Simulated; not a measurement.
The geometry is COD entry 1523885, unchecked; take it as a test cell.

YbPd: DFT, PBE, PAW with the program's default frozen-core files, scalar-relativistic.

The relaxation starts from this cell:

```xyz
2
Lattice="3.4470 0.0000 0.0000 0.0000 3.4470 0.0000 0.0000 0.0000 3.4470" Properties=species:S:1:pos:R:3 pbc="T T T"
Yb    1.7235    1.7235    1.7235
Pd    0.0000    0.0000    0.0000
```

Output:

```
Pd, Yb: output.efg is read without spin–orbit coupling, which moves field gradients at and beside such atoms by some per cent and up to a factor of two; PAW files take it under magnetization.noncollinear and magnetization.spin_orbit
Engine: dft
Pseudopotentials: kind: paw
Pseudopotential: Yb, paw, valence charge 24, recommended cutoff 420 eV (normal)
Pseudopotential: Pd, paw, valence charge 18, recommended cutoff 420 eV (normal)
Functional definition: PBE
  parameter kappa = 0.804
  parameter beta = 0.06672455060314922
  exchange = pbe_x(kappa = kappa, mu = beta*pi^2/3)
  correlation = pbe_c(beta = beta)
Crystal: 2 atoms, lattice volume = 40.957 Å³
Basis set: ecut = 420 eV, 799 PW (Γ), exchange–correlation on 48×48×48 points (8 copies of the dense FFT grid, shifted against one another)
Bands: 26, of which v1, the nominal top of the filled ones, is band 21 counted from 1 (20 counted from 0)
Symmetry: 48 space group operations
Space group: Pm-3m (ITA 221), of the structure as read, at distance tolerance 3.4e-5 Å
k-points: 56 of 1000
Non-local potential: Yb, projectors of the file, l = 0: 3, l = 1: 2, l = 2: 2, l = 3: 3
Non-local potential: Pd, projectors of the file, l = 0: 2, l = 1: 2, l = 2: 2, l = 3: 1
PAW form: soft (Blöchl's): semilocal exchange-correlation on the pseudo side does not see the compensation charge
PAW one-centre angular grid: Yb, 590 points (default); XC on 64 Gauss nodes
PAW one-centre angular grid: Pd, 590 points (default); XC on 64 Gauss nodes
Initial density: superposition of atomic densities (neutral atoms: chi_scale 0, normalization atom), corrected by the library's trained network
Initial wavefunctions: pseudopotential atomic-orbital guess
Functional: x = pbe(κ = 0.804, μ = 0.2195149727645171), c = pbe(β = 0.06672455060314922)
SCF iter   1: F=—  HF=-20769.387928 eV  |F-HF|=—  |Δ(HF+E_count)|=         —  Δρ=2.50e-2  dr2=2.59e-1  ethr=1.77e-3  ⟨swp⟩=5.8  Hψ=6515  notcnv=0
preconditioner: auto → Kerker (q_TF=auto, 2.740 Å⁻¹)  [metal: Δε(μ)=0.006 eV  Ē_g=9.381 eV  σ=0.050 eV  W_gap=0.03  n_scr=18 (ndim 8)  ℏωp=32.8 eV  f_vac=0.000  D(μ)=2.56/eV (n_scr^D=26)]
SCF iter   2: F=—  HF=-20769.372011 eV  |F-HF|=—  |Δ(HF+E_count)|=   1.59e-2  Δρ=1.09e-2  dr2=5.24e-2  ethr=6.17e-4  ⟨swp⟩=1.9  Hψ=2445  notcnv=0
SCF iter   3: F=—  HF=-20769.368318 eV  |F-HF|=—  |Δ(HF+E_count)|=   3.69e-3  Δρ=4.89e-3  dr2=1.21e-2  ethr=1.25e-4  ⟨swp⟩=1.5  Hψ=1585  notcnv=0  defer=10
SCF iter   4: F=—  HF=-20769.367143 eV  |F-HF|=—  |Δ(HF+E_count)|=   1.18e-3  Δρ=4.70e-4  dr2=1.76e-4  ethr=2.87e-5  ⟨swp⟩=1.4  Hψ=1536  notcnv=0  defer=10
SCF iter   5: F=—  HF=-20769.367218 eV  |F-HF|=—  |Δ(HF+E_count)|=   7.51e-5  Δρ=1.20e-4  dr2=2.93e-6  ethr=4.19e-7  ⟨swp⟩=2.1  Hψ=2576  notcnv=0  defer=10
SCF iter   6: F=—  HF=-20769.367228 eV  |F-HF|=—  |Δ(HF+E_count)|=   1.01e-5  Δρ=6.50e-5  dr2=1.95e-6  ethr=6.99e-9  ⟨swp⟩=2.9  Hψ=3165  notcnv=0  defer=10
SCF iter   7: F=—  HF=-20769.367228 eV  |F-HF|=—  |Δ(HF+E_count)|=   1.07e-7  Δρ=1.50e-5  dr2=7.18e-8  ethr=2.38e-10  ⟨swp⟩=4.9  Hψ=7623  notcnv=0
SCF iter   8: F=-20769.367228 eV  HF=-20769.367228 eV  |F-HF|=2.45e-8  |Δ(HF+E_count)|=   1.05e-7  Δρ=4.25e-6  dr2=5.37e-9  ethr=1.71e-10  ⟨swp⟩=5.1  Hψ=5974  notcnv=0
SCF 1 converged in 8 iterations: F = -20769.367228 eV  dr2 = 5.37e-9
  greatest PAW one-centre occupation: 0.999 electrons in one spin orbital (limit 2), on the Pd atom at site 1 (counted from 0), in its partial waves of l = 0
relax step   1: F+E_penalty+E_count = -20769.36722793 eV  Δ(F+E_penalty+E_count) = +0.000e0 eV  max|allowed force component| = 5.259e-30 eV/Å  Δτ_max = 0.0000 Å  P = +3.816 GPa  Ω = 40.957 Å³  (8 SCF iters, dr2 threshold 1.00e-7 eV, accepted)
Crystal: 2 atoms, lattice volume = 44.473 Å³
Basis set: ecut = 420 eV, 895 PW (Γ), exchange–correlation on 48×48×48 points (8 copies of the dense FFT grid, shifted against one another)
Initial density: handed on by an earlier stage of this run
Initial wavefunctions: those handed on with the density
iter 1 solved again at ethr=4.27e-4 eV; its pass at ethr=3.10e-3 eV (dr2=1.79e-1 eV) is discarded
SCF iter   1: F=—  HF=-20769.417372 eV  |F-HF|=—  |Δ(HF+E_count)|=         —  Δρ=1.79e-2  dr2=1.81e-1  ethr=4.27e-4  ⟨swp⟩=2.0  Hψ=10152  notcnv=0
preconditioner: auto → Kerker (q_TF=auto, 2.702 Å⁻¹)  [metal: Δε(μ)=0.014 eV  Ē_g=9.177 eV  σ=0.050 eV  W_gap=0.07  n_scr=18 (ndim 8)  ℏωp=31.5 eV  f_vac=0.000  D(μ)=3.21/eV (n_scr^D=32)]
SCF iter   2: F=—  HF=-20769.385915 eV  |F-HF|=—  |Δ(HF+E_count)|=   3.15e-2  Δρ=9.07e-3  dr2=5.15e-2  ethr=4.27e-4  ⟨swp⟩=2.2  Hψ=1802  notcnv=0
SCF iter   3: F=—  HF=-20769.381334 eV  |F-HF|=—  |Δ(HF+E_count)|=   4.58e-3  Δρ=4.05e-3  dr2=5.11e-3  ethr=1.23e-4  ⟨swp⟩=2.5  Hψ=2544  notcnv=0
SCF iter   4: F=—  HF=-20769.381858 eV  |F-HF|=—  |Δ(HF+E_count)|=   5.24e-4  Δρ=3.98e-3  dr2=8.80e-3  ethr=1.22e-5  ⟨swp⟩=2.4  Hψ=3167  notcnv=0  defer=3
SCF iter   5: F=—  HF=-20769.380289 eV  |F-HF|=—  |Δ(HF+E_count)|=   1.57e-3  Δρ=1.02e-3  dr2=6.15e-4  ethr=1.22e-5  ⟨swp⟩=2.4  Hψ=2484  notcnv=0  defer=3
SCF iter   6: F=—  HF=-20769.380174 eV  |F-HF|=—  |Δ(HF+E_count)|=   1.15e-4  Δρ=6.77e-5  dr2=1.87e-6  ethr=1.47e-6  ⟨swp⟩=2.7  Hψ=2757  notcnv=0  defer=3
SCF iter   7: F=—  HF=-20769.380129 eV  |F-HF|=—  |Δ(HF+E_count)|=   4.47e-5  Δρ=7.72e-5  dr2=2.86e-6  ethr=4.76e-10  ⟨swp⟩=7.2  Hψ=8241  notcnv=0
SCF iter   8: F=—  HF=-20769.380129 eV  |F-HF|=—  |Δ(HF+E_count)|=   5.28e-7  Δρ=3.20e-5  dr2=4.41e-7  ethr=4.44e-9  ⟨swp⟩=2.0  Hψ=2511  notcnv=0
SCF iter   9: F=-20769.380129 eV  HF=-20769.380129 eV  |F-HF|=1.00e-8  |Δ(HF+E_count)|=   7.84e-8  Δρ=5.54e-6  dr2=1.17e-8  ethr=4.76e-10  ⟨swp⟩=5.5  Hψ=6432  notcnv=0
SCF 2 converged in 9 iterations: F = -20769.380129 eV  dr2 = 1.17e-8
relax step   2: F+E_penalty+E_count = -20769.38012865 eV  Δ(F+E_penalty+E_count) = -1.290e-2 eV  max|allowed force component| = 1.170e-29 eV/Å  Δτ_max = 0.0000 Å  P = -2.091 GPa  Ω = 44.473 Å³  energy of the carried Pulay correction = -9.963e-4 eV  (9 SCF iters, dr2 threshold 2.00e-7 eV, accepted)
Crystal: 2 atoms, lattice volume = 43.162 Å³
Basis set: ecut = 420 eV, 847 PW (Γ), exchange–correlation on 48×48×48 points (8 copies of the dense FFT grid, shifted against one another)
iter 1 solved again at ethr=6.26e-5 eV; its pass at ethr=3.10e-3 eV (dr2=2.63e-2 eV) is discarded
SCF iter   1: F=—  HF=-20769.394701 eV  |F-HF|=—  |Δ(HF+E_count)|=         —  Δρ=6.56e-3  dr2=2.38e-2  ethr=6.26e-5  ⟨swp⟩=2.1  Hψ=9334  notcnv=0
preconditioner: auto → Kerker (q_TF=auto, 2.716 Å⁻¹)  [metal: Δε(μ)=0.088 eV  Ē_g=9.127 eV  σ=0.050 eV  W_gap=0.37  n_scr=18 (ndim 8)  ℏωp=32.0 eV  f_vac=0.000  D(μ)=3.92/eV (n_scr^D=56)]
SCF iter   2: F=—  HF=-20769.390822 eV  |F-HF|=—  |Δ(HF+E_count)|=   3.88e-3  Δρ=3.32e-3  dr2=6.62e-3  ethr=5.66e-5  ⟨swp⟩=1.1  Hψ=1462  notcnv=0
SCF iter   3: F=—  HF=-20769.390238 eV  |F-HF|=—  |Δ(HF+E_count)|=   5.84e-4  Δρ=1.30e-3  dr2=4.68e-4  ethr=1.58e-5  ⟨swp⟩=2.3  Hψ=2443  notcnv=0
SCF iter   4: F=—  HF=-20769.390412 eV  |F-HF|=—  |Δ(HF+E_count)|=   1.74e-4  Δρ=1.74e-3  dr2=1.43e-3  ethr=1.11e-6  ⟨swp⟩=2.6  Hψ=2685  notcnv=0
SCF iter   5: F=—  HF=-20769.390128 eV  |F-HF|=—  |Δ(HF+E_count)|=   2.84e-4  Δρ=3.38e-4  dr2=5.93e-5  ethr=1.11e-6  ⟨swp⟩=2.6  Hψ=2852  notcnv=0
SCF iter   6: F=—  HF=-20769.390098 eV  |F-HF|=—  |Δ(HF+E_count)|=   2.91e-5  Δρ=2.53e-5  dr2=2.28e-7  ethr=1.41e-7  ⟨swp⟩=2.4  Hψ=2549  notcnv=0
SCF iter   7: F=—  HF=-20769.390099 eV  |F-HF|=—  |Δ(HF+E_count)|=   5.70e-7  Δρ=7.23e-5  dr2=1.97e-6  ethr=4.76e-10  ⟨swp⟩=6.7  Hψ=7748  notcnv=0
SCF iter   8: F=-20769.390098 eV  HF=-20769.390098 eV  |F-HF|=3.30e-8  |Δ(HF+E_count)|=   5.05e-7  Δρ=4.33e-6  dr2=1.09e-8  ethr=4.76e-10  ⟨swp⟩=4.1  Hψ=8146  notcnv=0
SCF 3 converged in 8 iterations: F = -20769.390098 eV  dr2 = 1.09e-8
relax step   3: F+E_penalty+E_count = -20769.39009845 eV  Δ(F+E_penalty+E_count) = -9.970e-3 eV  max|allowed force component| = 4.076e-30 eV/Å  Δτ_max = 0.0000 Å  P = -0.202 GPa  Ω = 43.162 Å³  energy of the carried Pulay correction = -6.343e-4 eV  (8 SCF iters, dr2 threshold 2.00e-7 eV, accepted)
Crystal: 2 atoms, lattice volume = 43.038 Å³
iter 1 solved again at ethr=4.62e-7 eV; its pass at ethr=3.10e-3 eV (dr2=1.94e-4 eV) is discarded
SCF iter   1: F=—  HF=-20769.390269 eV  |F-HF|=—  |Δ(HF+E_count)|=         —  Δρ=6.22e-4  dr2=2.13e-4  ethr=4.62e-7  ⟨swp⟩=2.0  Hψ=7214  notcnv=0
preconditioner: auto → Kerker (q_TF=auto, 2.717 Å⁻¹)  [metal: Δε(μ)=0.019 eV  Ē_g=9.165 eV  σ=0.050 eV  W_gap=0.09  n_scr=18 (ndim 8)  ℏωp=32.0 eV  f_vac=0.000  D(μ)=3.75/eV (n_scr^D=32)]
SCF iter   2: F=—  HF=-20769.390237 eV  |F-HF|=—  |Δ(HF+E_count)|=   3.16e-5  Δρ=3.19e-4  dr2=6.01e-5  ethr=4.62e-7  ⟨swp⟩=1.1  Hψ=1466  notcnv=0
SCF iter   3: F=—  HF=-20769.390215 eV  |F-HF|=—  |Δ(HF+E_count)|=   2.24e-5  Δρ=1.13e-4  dr2=3.51e-6  ethr=1.43e-7  ⟨swp⟩=2.6  Hψ=2466  notcnv=0
SCF iter   4: F=—  HF=-20769.390215 eV  |F-HF|=—  |Δ(HF+E_count)|=   6.79e-7  Δρ=1.23e-4  dr2=7.60e-6  ethr=8.35e-9  ⟨swp⟩=2.8  Hψ=2768  notcnv=0
SCF iter   5: F=—  HF=-20769.390214 eV  |F-HF|=—  |Δ(HF+E_count)|=   1.45e-6  Δρ=1.96e-5  dr2=2.29e-7  ethr=8.35e-9  ⟨swp⟩=2.2  Hψ=2340  notcnv=0
SCF iter   6: F=-20769.390214 eV  HF=-20769.390214 eV  |F-HF|=3.25e-9  |Δ(HF+E_count)|=   4.66e-8  Δρ=1.73e-6  dr2=1.18e-9  ethr=2.42e-10  ⟨swp⟩=6.0  Hψ=6896  notcnv=0
SCF 4 converged in 6 iterations: F = -20769.390214 eV  dr2 = 1.18e-9
relax step   4: F+E_penalty+E_count = -20769.39021388 eV  Δ(F+E_penalty+E_count) = -1.154e-4 eV  max|allowed force component| = 9.992e-30 eV/Å  Δτ_max = 0.0000 Å  P = -0.006 GPa  Ω = 43.038 Å³  energy of the carried Pulay correction = -5.996e-4 eV  (6 SCF iters, dr2 threshold 1.02e-7 eV, accepted)
Initial wavefunctions: pseudopotential atomic-orbital guess (no wavefunctions were taken with the density)
iter 1 solved again at ethr=8.13e-8 eV; its pass at ethr=3.10e-3 eV (dr2=3.41e-5 eV) is discarded
SCF iter   1: F=—  HF=-20769.390689 eV  |F-HF|=—  |Δ(HF+E_count)|=         —  Δρ=2.36e-4  dr2=8.21e-7  ethr=8.13e-8  ⟨swp⟩=4.5  Hψ=11618  notcnv=0
preconditioner: auto → Kerker (q_TF=auto, 2.717 Å⁻¹)  [metal: Δε(μ)=0.022 eV  Ē_g=9.168 eV  σ=0.050 eV  W_gap=0.11  n_scr=18 (ndim 8)  ℏωp=32.0 eV  f_vac=0.000  D(μ)=3.74/eV (n_scr^D=32)]
SCF iter   2: F=—  HF=-20769.390761 eV  |F-HF|=—  |Δ(HF+E_count)|=   7.18e-5  Δρ=1.22e-4  dr2=4.34e-7  ethr=1.96e-9  ⟨swp⟩=2.5  Hψ=2571  notcnv=0
SCF iter   3: F=—  HF=-20769.390789 eV  |F-HF|=—  |Δ(HF+E_count)|=   2.74e-5  Δρ=1.26e-5  dr2=9.73e-8  ethr=1.03e-9  ⟨swp⟩=2.0  Hψ=2381  notcnv=0
SCF iter   4: F=—  HF=-20769.390789 eV  |F-HF|=—  |Δ(HF+E_count)|=   2.39e-8  Δρ=4.71e-6  dr2=3.10e-9  ethr=2.32e-10  ⟨swp⟩=2.7  Hψ=2201  notcnv=0
SCF iter   5: F=—  HF=-20769.390789 eV  |F-HF|=—  |Δ(HF+E_count)|=   2.27e-8  Δρ=1.19e-6  dr2=1.28e-10  ethr=7.37e-12  ⟨swp⟩=2.2  Hψ=2544  notcnv=0
SCF iter   6: F=—  HF=-20769.390789 eV  |F-HF|=—  |Δ(HF+E_count)|=   1.51e-9  Δρ=1.77e-7  dr2=1.48e-11  ethr=1.00e-12  ⟨swp⟩=7.4  Hψ=8244  notcnv=0
SCF iter   7: F=-20769.390789 eV  HF=-20769.390789 eV  |F-HF|=3.64e-12  |Δ(HF+E_count)|=  1.46e-11  Δρ=4.97e-8  dr2=1.71e-12  ethr=1.00e-12  ⟨swp⟩=5.7  Hψ=6655  notcnv=0
SCF 5 converged in 7 iterations: F = -20769.390789 eV  dr2 = 1.71e-12
relax step   5: F+E_penalty+E_count = -20769.39078875 eV  Δ(F+E_penalty+E_count) = -5.749e-4 eV  max|allowed force component| = 9.992e-30 eV/Å  Δτ_max = 0.0000 Å  P = -0.010 GPa  Ω = 43.038 Å³  stress off target by 1.04e-2 GPa  SCF on the basis re-selected at this cell (its energy is not comparable with the rows above)  (7 SCF iters)
basis re-selected at this cell: Δ(F+E_penalty+E_count) = -5.749e-4 eV, ΔP = -0.004 GPa vs the last step (what re-selecting the basis moved, of the pressure what is left beyond the Pulay correction that the steps carried, after the strain that the cell walked since its last selection, with what the two solves' SCF thresholds leave and, on support functions, any second-order correction that the steps lacked; it is no measure of the basis error at this ecutwfc). This SCF's stress stands 1.04e-2 GPa from its target on what of the cell is left free (relax.cell.stress_tol is 5.00e-2 GPa) and its largest allowed force component is 9.99e-30 eV/Å (relax.f_tol is 5.00e-3 eV/Å): within both
SCF converged after 7 iterations
Free energy (F): -20769.390789 eV
Harris-Foulkes:  -20769.390789 eV  (|F-HF|=3.64e-12)
Internal energy: -20769.345291 eV  (E = F + TS)
E sigma→0 (E₀):  -20769.368040 eV
Entropy (-TS):   -0.045498 eV (-22.749 meV/atom)
Fermi energy:    15.795779 eV
--- Per-component energies (eV) ---
  E_band       = -85.409410
  E_kinetic    = 875.516581
  E_local      = -7502.364350  (includes V_loc(G=0)·N_el)
  E_nonlocal   = 757.614422
  E_hartree    = 3204.475873
  E_xc         = -334.972720
  E_vxc        = -418.820845  (∫ρ·V_xc dr)
  E_paw        = -11099.809786  (= ΣΔE_a)
  E_vpaw       = -206.307155  (= ΣTr[D̂ρ^β])
  E_aug_tail   = 0.000188  (compensation charges beyond the density's cutoff)
  E_ewald      = -6669.805500
  E_smearing   = -0.045498  (= −TS)
  E_closure    = -0.000000  (closes the sum)
  Σ components = -20769.390789   (vs F -20769.390789, Δ=0.00e0)
--- Forces (eV/Å), atoms counted from 1 ---
  atom   1  Yb    -0.00000000    -0.00000000     0.00000000
  atom   2  Pd     0.00000000     0.00000000     0.00000000
  max |Σ_I F_I| component: 1.37e-29 eV/Å
--- Stress (GPa, compression-positive) ---
       -0.010438       0.000000      -0.000000
        0.000000      -0.010438       0.000000
       -0.000000       0.000000      -0.010438
  P = ⅓ Tr σ = -0.0104 GPa (-0.104 kbar)
--- PAW observables at the nuclei: V_zz in 10²¹ V/m², potentials from the cell's mean, atoms counted from 1 ---
  atom   1  Yb V_zz =    +0.000000   η = 0.0000   by run symmetry: forbidden
            electrostatic potential = -13564.477041 V   contact ρ = 6429034.286784 e/Å³
  atom   2  Pd V_zz =    -0.000000   η = 0.0000   by run symmetry: forbidden
            electrostatic potential = -7251.379103 V   contact ρ = 865684.664062 e/Å³
--- Relaxed structure (4 steps of the walk, 4 accepted, 1 SCFs on fresh bases) ---
  F+E_penalty+E_count = -20769.39078875 eV   max|allowed force component| = 9.992e-30 eV/Å   (the final SCF, on the basis selected at the relaxed cell)
  cell:  # Å, volume = 43.0376 Å³
    - [3.5044193543406004, 9.629649721936177e-35, 7.703719777548943e-34]
    - [-4.172848212839011e-34, 3.5044193543406004, 6.419766481290786e-35]
    - [1.0271626370065257e-33, 6.419766481290786e-35, 3.5044193543406004]
  atoms:
    - { symbol: Yb, position: [0.49999999999999994, 0.49999999999999994, 0.49999999999999994] }
    - { symbol: Pd, position: [2.910033399190471e-36, -2.3280267193625398e-36, 1.1640133596770352e-36] }
```

Spin polarisation is left out, and whether a magnetic state lies lower isn't shown here. Semilocal functionals without U also describe localised f shells poorly.

Time and hardware: the run behind this (2 atoms in its input) took 10 s on one thread of AMD EPYC 9R14 (Zen 4). The command was `dft run input.yaml --threads 1 --pin off --max-ram 3072MiB --backend cpu --events-out ev --progress --plain --runs-dir out`. The host was shared, so the time is rough. The program was a development build.
